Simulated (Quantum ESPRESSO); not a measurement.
# ZrSeS (P3m1) in Quantum ESPRESSO: a series of runs

The runs below take ZrSeS through band structure, single point, equation of state, with PBEsol, LDA.

Everything below comes from runs of Quantum ESPRESSO 7.5. Logs are shortened: lines on timing, memory, paths and dates and some standing lists are left out, and cuts for length are marked.

### Step 1. The structure

Symmetry: P3m1, No. 156, trigonal system. Conventional cell: a = 3.750 Å, b = 3.750 Å, c = 6.235 Å, α = 90.00°, β = 90.00°, γ = 120.00°. Zr (site symmetry 3m) has 3 S at 2.57 Å and 3 Se at 2.70 Å as nearest neighbours. Se (site symmetry 3m) has 3 Zr at 2.70 Å as nearest neighbours. S (site symmetry 3m) is surrounded by 3 Zr at 2.57 Å.

The cell comes from a database or a generator and needn't be the stable form of this composition.

### Step 2. Band structure, PBEsol

pw.in reads:

```
&CONTROL
  calculation = 'scf'
  prefix = 'pwscf'
  outdir = './tmp'
  pseudo_dir = './pseudo'
  tprnfor = .true.
  tstress = .true.
  disk_io = 'low'
/
&SYSTEM
  ibrav = 0
  celldm(1) = 8
  nat = 3
  ntyp = 3
  ecutwfc = 45
  ecutrho = 360
  nbnd = 19
  occupations = 'smearing'
  smearing = 'fd'
  degauss = 0.00367493
/
&ELECTRONS
  conv_thr = 6d-10
  electron_maxstep = 120
  mixing_beta = 0.5
/
ATOMIC_SPECIES
Zr    91.2240 zr_pbesol_v1.uspp.F.UPF
Se    78.9710 se_pbesol_v1.uspp.F.UPF
S     32.0600 s_pbesol_v1.4.uspp.F.UPF
CELL_PARAMETERS alat
  0.8858147508613   0.0000000000000   0.0000000000000
 -0.4429073754188   0.7671380772800   0.0000000000000
  0.0000000000000   0.0000000000000   1.4727629907665
ATOMIC_POSITIONS crystal
Zr     0.0000000000    0.0000000000    0.0125095500
Se     0.6666666667    0.3333333333    0.7533784300
S      0.3333333333    0.6666666667    0.2341120300
K_POINTS automatic
8 8 5 0 0 0
```

bands.in reads:

```
&CONTROL
  calculation = 'bands'
  prefix = 'pwscf'
  outdir = './tmp'
  pseudo_dir = './pseudo'
  disk_io = 'low'
  verbosity = 'high'
/
&SYSTEM
  ibrav = 0
  celldm(1) = 8
  nat = 3
  ntyp = 3
  ecutwfc = 45
  ecutrho = 360
  nbnd = 19
  occupations = 'smearing'
  smearing = 'fd'
  degauss = 0.00367493
/
&ELECTRONS
  conv_thr = 1d-08
  electron_maxstep = 120
  mixing_beta = 0.5
  diago_full_acc = .true.
  startingwfc = 'random'
/
ATOMIC_SPECIES
Zr    91.2240 zr_pbesol_v1.uspp.F.UPF
Se    78.9710 se_pbesol_v1.uspp.F.UPF
S     32.0600 s_pbesol_v1.4.uspp.F.UPF
CELL_PARAMETERS alat
  0.8858147508613   0.0000000000000   0.0000000000000
 -0.4429073754188   0.7671380772800   0.0000000000000
  0.0000000000000   0.0000000000000   1.4727629907665
ATOMIC_POSITIONS crystal
Zr     0.0000000000    0.0000000000    0.0125095500
Se     0.6666666667    0.3333333333    0.7533784300
S      0.3333333333    0.6666666667    0.2341120300
K_POINTS crystal
60
 0.0000000000  0.0000000000  0.0000000000 1
 0.0625000000  0.0000000000  0.0000000000 1
 0.1250000000  0.0000000000  0.0000000000 1
 0.1875000000  0.0000000000  0.0000000000 1
 0.2500000000  0.0000000000  0.0000000000 1
 0.3125000000  0.0000000000  0.0000000000 1
 0.3750000000  0.0000000000  0.0000000000 1
 0.4375000000  0.0000000000  0.0000000000 1
 0.5000000000  0.0000000000  0.0000000000 1
 0.4583333333  0.0833333333  0.0000000000 1
 0.4166666667  0.1666666667  0.0000000000 1
 0.3750000000  0.2500000000  0.0000000000 1
 0.3333333333  0.3333333333  0.0000000000 1
 0.2962962963  0.2962962963  0.0000000000 1
 0.2592592593  0.2592592593  0.0000000000 1
 0.2222222222  0.2222222222  0.0000000000 1
 0.1851851852  0.1851851852  0.0000000000 1
 0.1481481481  0.1481481481  0.0000000000 1
 0.1111111111  0.1111111111  0.0000000000 1
 0.0740740741  0.0740740741  0.0000000000 1
 0.0370370370  0.0370370370  0.0000000000 1
 0.0000000000  0.0000000000  0.0000000000 1
 0.0000000000  0.0000000000  0.1250000000 1
 0.0000000000  0.0000000000  0.2500000000 1
 0.0000000000  0.0000000000  0.3750000000 1
 0.0000000000  0.0000000000  0.5000000000 1
 0.0625000000  0.0000000000  0.5000000000 1
 0.1250000000  0.0000000000  0.5000000000 1
 0.1875000000  0.0000000000  0.5000000000 1
 0.2500000000  0.0000000000  0.5000000000 1
 0.3125000000  0.0000000000  0.5000000000 1
 0.3750000000  0.0000000000  0.5000000000 1
 0.4375000000  0.0000000000  0.5000000000 1
 0.5000000000  0.0000000000  0.5000000000 1
 0.4666666667  0.0666666667  0.5000000000 1
 0.4333333333  0.1333333333  0.5000000000 1
 0.4000000000  0.2000000000  0.5000000000 1
 0.3666666667  0.2666666667  0.5000000000 1
 0.3333333333  0.3333333333  0.5000000000 1
 0.3030303030  0.3030303030  0.5000000000 1
 0.2727272727  0.2727272727  0.5000000000 1
 0.2424242424  0.2424242424  0.5000000000 1
 0.2121212121  0.2121212121  0.5000000000 1
 0.1818181818  0.1818181818  0.5000000000 1
 0.1515151515  0.1515151515  0.5000000000 1
 0.1212121212  0.1212121212  0.5000000000 1
 0.0909090909  0.0909090909  0.5000000000 1
 0.0606060606  0.0606060606  0.5000000000 1
 0.0303030303  0.0303030303  0.5000000000 1
 0.0000000000  0.0000000000  0.5000000000 1
 0.5000000000  0.0000000000  0.5000000000 1
 0.5000000000  0.0000000000  0.3750000000 1
 0.5000000000  0.0000000000  0.2500000000 1
 0.5000000000  0.0000000000  0.1250000000 1
 0.5000000000  0.0000000000  0.0000000000 1
 0.3333333333  0.3333333333  0.0000000000 1
 0.3333333333  0.3333333333  0.1250000000 1
 0.3333333333  0.3333333333  0.2500000000 1
 0.3333333333  0.3333333333  0.3750000000 1
 0.3333333333  0.3333333333  0.5000000000 1
```

Potentials or basis: GBRV 1.5 PBEsol.

Command:

```bash
$ OMP_NUM_THREADS=1 mpirun -n 2 pw.x -nk 2 -in pw.in > pw.out
$ OMP_NUM_THREADS=1 mpirun -n 2 pw.x -nk 2 -in bands.in > bands.out
```

pw.out:

```text
This program is part of the open-source Quantum ESPRESSO suite
     for quantum simulation of materials; please cite
[... 6 lines left out ...]
     using ibrav=0 with symmetry is DISCOURAGED, use correct ibrav instead

     K-points division:     npool     =       2
     Subspace diagonalization in iterative solution of the eigenvalue problem:
     a serial algorithm will be used

     G-vector sticks info
     --------------------
     sticks:   dense  smooth     PW     G-vecs:    dense   smooth      PW
     Sum        1261     625    187                59135    20871    3369

     Using Slab Decomposition

     bravais-lattice index     =            0
     lattice parameter (alat)  =       8.0000  a.u.
     unit-cell volume          =     512.4120 (a.u.)^3
     number of atoms/cell      =            3
     number of atomic types    =            3
     number of electrons       =        24.00
     number of Kohn-Sham states=           19
     kinetic-energy cutoff     =      45.0000  Ry
     charge density cutoff     =     360.0000  Ry
     scf convergence threshold =      6.0E-10
     mixing beta               =       0.5000
     number of iterations used =            8  plain     mixing
     Exchange-correlation= SLA  PW   PSX  PSC
                           (   1   4  10   8   0   0   0)

     celldm(1)=   8.000000  celldm(2)=   0.000000  celldm(3)=   0.000000
     celldm(4)=   0.000000  celldm(5)=   0.000000  celldm(6)=   0.000000

     crystal axes: (cart. coord. in units of alat)
               a(1) = (   0.885815   0.000000   0.000000 )
               a(2) = (  -0.442907   0.767138   0.000000 )
               a(3) = (   0.000000   0.000000   1.472763 )

     reciprocal axes: (cart. coord. in units 2 pi/alat)
               b(1) = (  1.128904  0.651773 -0.000000 )
               b(2) = (  0.000000  1.303546  0.000000 )
               b(3) = (  0.000000 -0.000000  0.678996 )

     PseudoPot. # 1 for Zr read from file:
     zr_pbesol_v1.uspp.F.UPF
     Pseudo is Ultrasoft + core correction, Zval = 12.0
     Generated by new atomic code, or converted to UPF format
     Using radial grid of  887 points,  6 beta functions with:
                l(1) =   0
                l(2) =   0
                l(3) =   1
                l(4) =   1
                l(5) =   2
                l(6) =   2
     Q(r) pseudized with  6 coefficients,  rinner =    1.200   1.200   1.200
                                                       1.200   1.200

     PseudoPot. # 2 for Se read from file:
     se_pbesol_v1.uspp.F.UPF
     Pseudo is Ultrasoft + core correction, Zval =  6.0
     Generated by new atomic code, or converted to UPF format
     Using radial grid of  877 points,  6 beta functions with:
                l(1) =   0
                l(2) =   0
                l(3) =   1
                l(4) =   1
                l(5) =   2
                l(6) =   2
     Q(r) pseudized with  8 coefficients,  rinner =    1.300   1.300   1.300
                                                       1.300   1.300

     PseudoPot. # 3 for S  read from file:
     s_pbesol_v1.4.uspp.F.UPF
     Pseudo is Ultrasoft + core correction, Zval =  6.0
     Generated by new atomic code, or converted to UPF format
     Using radial grid of  907 points,  6 beta functions with:
                l(1) =   0
                l(2) =   0
                l(3) =   1
                l(4) =   1
                l(5) =   2
                l(6) =   2
     Q(r) pseudized with  8 coefficients,  rinner =    1.300   1.300   1.300
                                                       1.300   1.300

     atomic species   valence    mass     pseudopotential
     Zr               12.00    91.22400     Zr( 1.00)
     Se                6.00    78.97100     Se( 1.00)
     S                 6.00    32.06000     S ( 1.00)

      6 Sym. Ops. (no inversion) found

   Cartesian axes

     site n.     atom                  positions (alat units)
         1        Zr     tau(   1) = (   0.0000000   0.0000000   0.0184236  )
[... 47 lines left out ...]
     Davidson diagonalization with overlap
     ethr =  5.93E-12,  avg # of iterations =  2.0

     negative rho (up, down):  6.349E-02 0.000E+00

     End of self-consistent calculation

          k = 0.0000 0.0000 0.0000 (  2587 PWs)   bands (ev):

   -42.6157 -20.6942 -20.5713 -20.5713  -6.3273  -5.0681   2.1129   3.6918
     3.6918   6.3706   6.5870   6.5870   7.8061   7.8061   8.5045  11.2041
    11.2041  11.4089  12.0010

          k = 0.0000 0.0000 0.1358 (  2599 PWs)   bands (ev):

   -42.6157 -20.6943 -20.5713 -20.5713  -6.2729  -5.1535   2.3465   3.7003
     3.7003   5.8153   6.5514   6.5514   7.7987   7.7987   8.6741  11.2995
    11.2995  11.7829  12.2328

          k = 0.0000 0.0000 0.2716 (  2623 PWs)   bands (ev):

   -42.6157 -20.6945 -20.5713 -20.5713  -6.1648  -5.3105   2.8611   3.7143
     3.7143   4.9340   6.4949   6.4949   7.7866   7.7866   8.8100  11.4611
    11.4611  12.1547  13.1159

          k = 0.0000 0.1629 0.0000 (  2633 PWs)   bands (ev):

   -42.6136 -20.6873 -20.6030 -20.5781  -6.1814  -5.0886   2.3167   3.5050
     3.7723   5.5328   6.1401   6.4236   7.8846   8.3058   8.7226  10.7289
    11.1492  12.1753  13.0900

          k = 0.0000 0.1629 0.1358 (  2626 PWs)   bands (ev):

   -42.6136 -20.6874 -20.6030 -20.5781  -6.1311  -5.1620   2.4947   3.5090
     3.7643   5.4302   6.0963   6.1649   7.8710   8.3008   8.9688  10.7135
    11.0861  12.5110  13.2962
[... 165 lines left out ...]
   -42.6086 -20.6811 -20.6679 -20.5944  -5.7510  -5.2088   2.9812   3.1564
     3.9435   4.2050   5.5652   5.7361   7.6638   8.9189   9.1043  11.0445
    11.4064  13.2999  14.5147

          k = 0.0000-0.3259 0.2716 (  2623 PWs)   bands (ev):

   -42.6086 -20.6811 -20.6680 -20.5944  -5.6615  -5.3111   2.8566   3.2964
     3.9241   4.3482   5.5961   5.6175   7.6147   8.9495   9.2924  10.7283
    11.3007  13.4432  14.3924

          k = 0.0000-0.4888 0.1358 (  2611 PWs)   bands (ev):

   -42.6035 -20.7532 -20.6529 -20.6107  -5.4001  -5.1788   2.4715   3.4031
     3.9587   4.0344   4.9730   5.4320   7.4522   9.2561   9.4446  11.6099
    11.9622  12.6596  14.2022

          k = 0.0000-0.4888 0.2716 (  2609 PWs)   bands (ev):

   -42.6035 -20.7531 -20.6530 -20.6107  -5.4241  -5.1481   2.3662   3.1616
     3.9102   4.3125   5.2781   5.5208   7.3708   9.2777   9.4558  11.3956
    11.7062  12.4733  13.6231

          k =-0.1411-0.4074 0.1358 (  2617 PWs)   bands (ev):

   -42.6050 -20.7200 -20.6586 -20.6171  -5.4774  -5.2176   2.8821   3.2439
     3.7094   4.1686   4.9440   5.4861   8.0299   8.7557   9.5291  10.8754
    11.6902  13.6465  14.9224

          k =-0.1411-0.4074 0.2716 (  2610 PWs)   bands (ev):

   -42.6050 -20.7200 -20.6587 -20.6171  -5.4142  -5.2822   2.7186   3.1212
     3.8829   4.3749   4.9932   5.5149   7.9681   8.7408   9.5560  10.9171
    11.2620  13.6805  14.4395

          k =-0.1411-0.5703 0.1358 (  2607 PWs)   bands (ev):

   -42.6014 -20.7662 -20.6464 -20.6347  -5.3238  -5.0791   2.3164   3.3303
     3.9279   4.2058   4.7690   5.0399   7.8757   9.1782   9.5280  11.1535
    12.0173  13.0978  14.2331

          k =-0.1411-0.5703 0.2716 (  2604 PWs)   bands (ev):

   -42.6014 -20.7662 -20.6465 -20.6347  -5.3610  -5.0355   2.2599   3.1472
     3.8947   4.2775   4.9606   5.2848   7.7364   9.1869   9.5066  11.1003
    12.1245  12.7497  13.6765

     the Fermi energy is     6.8943 ev

!    total energy              =    -166.76586401 Ry
     estimated scf accuracy    <          3.7E-11 Ry
     smearing contrib. (-TS)   =      -0.00000391 Ry
     internal energy E=F+TS    =    -166.76586010 Ry

     The total energy is F=E-TS. E is the sum of the following terms:
     one-electron contribution =     -55.62756642 Ry
     hartree contribution      =      35.49030283 Ry
     xc contribution           =     -55.39763939 Ry
     ewald contribution        =     -91.23095711 Ry

     convergence has been achieved in  11 iterations

     negative rho (up, down):  6.349E-02 0.000E+00

     Forces acting on atoms (cartesian axes, Ry/au):

     atom    1 type  1   force =     0.00000000   -0.00000000    0.00374452
     atom    2 type  2   force =     0.00000000    0.00000000    0.00340168
     atom    3 type  3   force =     0.00000000    0.00000000   -0.00714620

     Total force =     0.008756     Total SCF correction =     0.000010

     Computing stress (Cartesian axis) and pressure

     negative rho (up, down):  6.349E-02 0.000E+00
          total   stress  (Ry/bohr**3)                   (kbar)     P=      -24.90
  -0.00020788   0.00000000   0.00000000          -30.58        0.00        0.00
   0.00000000  -0.00020788   0.00000000            0.00      -30.58        0.00
   0.00000000   0.00000000  -0.00009198            0.00        0.00      -13.53

=------------------------------------------------------------------------------=
   JOB DONE.
=------------------------------------------------------------------------------=
```

It took 68 s on 2 MPI ranks of Arm Neoverse V2, shared host; peak memory 0.34 GiB.

Results:

| Property | Result |
| --- | --- |
| Free energy | -2268.9652 eV |
| Pressure | -2.5 GPa |
| Largest force | 0.184 eV/Å |
| Band gap on the k mesh | 0.65 eV, indirect (least direct gap 1.22 eV) |
| Band gap along the path | 0.62 eV, indirect (least direct gap 1.22 eV) |

Forces on the atoms (eV/Å):
```
Zr   0.000  0.000  0.096
Se   0.000  0.000  0.087
S    0.000  0.000 -0.184
```

Levels at the corners of the path, in eV from the valence-band top:
```
point  band 9  band 10  band 11  band 12  band 13  band 14  band 15  band 16
    Γ   -2.90    -0.22     0.00     0.00     1.22     1.22     1.92     4.62
    M   -2.64    -2.62    -1.86    -1.17     0.79     2.78     3.05     5.20
    K   -3.29    -2.35    -2.03    -1.71     1.86     2.55     2.94     4.35
    Γ   -2.90    -0.22     0.00     0.00     1.22     1.22     1.92     4.62
    A   -2.87    -1.83    -0.10    -0.10     1.20     1.20     2.24     4.90
    L   -2.74    -2.44    -1.03    -0.99     0.62     2.77     3.03     4.83
    H   -3.32    -2.13    -1.96    -1.91     1.91     2.36     2.55     4.84
    A   -2.87    -1.83    -0.10    -0.10     1.20     1.20     2.24     4.90
    L   -2.74    -2.44    -1.03    -0.99     0.62     2.77     3.03     4.83
    M   -2.64    -2.62    -1.86    -1.17     0.79     2.78     3.05     5.20
    K   -3.29    -2.35    -2.03    -1.71     1.86     2.55     2.94     4.35
    H   -3.32    -2.13    -1.96    -1.91     1.91     2.36     2.55     4.84
```

Caveat: this functional lacks dispersion, which binds the layers, so the pressure and a relaxed spacing across them are unreliable.

### Step 3. Single point, LDA, 23.79 Å³/atom

pw.in reads:

```
&CONTROL
  calculation = 'scf'
  prefix = 'pwscf'
  outdir = './tmp'
  pseudo_dir = './pseudo'
  tprnfor = .true.
  tstress = .true.
  disk_io = 'nowf'
/
&SYSTEM
  ibrav = 0
  nat = 3
  ntyp = 3
  ecutwfc = 45
  ecutrho = 360
  nbnd = 19
  occupations = 'smearing'
  smearing = 'fd'
  degauss = 0.00367493
/
&ELECTRONS
  conv_thr = 6d-10
  electron_maxstep = 120
  mixing_beta = 0.5
/
ATOMIC_SPECIES
Zr    91.2240 zr_lda_v1.uspp.F.UPF
Se    78.9710 se_lda_v1.uspp.F.UPF
S     32.0600 s_lda_v1.4.uspp.F.UPF
CELL_PARAMETERS angstrom
   3.6734712550    0.0000000000    0.0000000000
  -1.8367356275    3.1813194269    0.0000000000
   0.0000000000    0.0000000000    6.1075439383
ATOMIC_POSITIONS crystal
Zr     0.0000000000    0.0000000000    0.0125095500
Se     0.6666666667    0.3333333333    0.7533784300
S      0.3333333333    0.6666666667    0.2341120300
K_POINTS automatic
8 8 5 0 0 0
```

Potentials or basis: GBRV 1.5 LDA.

Command:

```bash
$ OMP_NUM_THREADS=1 mpirun -n 2 pw.x -nk 2 -in pw.in > pw.out
```

Run time: 27 s. Hardware: 2 MPI ranks of Arm Neoverse V2, shared host; peak memory 0.34 GiB.

Results (log left out):

* Free energy: -2270.7251 eV
* Pressure: 0.8 GPa
* Largest force: 0.482 eV/Å
* Band gap on the k mesh: 0.53 eV, indirect (least direct gap 1.15 eV)

Caveat: an odd mesh through Γ misses points on the zone boundary, where band edges often lie.

(Continued in part 2 of 2.)
